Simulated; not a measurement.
WC (Qusongite): the effect of functional

The system is WC (Qusongite).

```xyz
2
Lattice="2.9065 0.0000 0.0000 -1.4532 2.5171 0.0000 0.0000 0.0000 2.8366" Properties=species:S:1:pos:R:3 pbc="T T T"
W     0.0000    0.0000    0.0000
C     1.4533    0.8390    1.4183
```

Alike in all runs:

- Program: an electronic-structure code
- Task: band structure
- Potentials or basis: all-electron LAPW, scalar-relativistic
- Cutoff: 335 eV (chosen from the basis error)
- Basis error allowed: 0.001 eV/atom
- k mesh: 10 × 10 × 9
- Occupations: fermi-dirac, width 0.05 eV
- Spin: no spin polarisation

```tsv
functional	pressure (GPa)
PBEsol	?
LDA	-9.7
r2SCAN	1.5
PBE	5.7
```

Q: What does the run with functional PBEsol give?

A: Pressure -3.4 GPa.

Timing: 4 timed runs behind this (inputs of 2 atoms) took 9.1 to 12 s of wall time each, on one thread of AMD EPYC 9R45 (Zen 5). The hosts were shared, so the times are rough. The program was a development build.
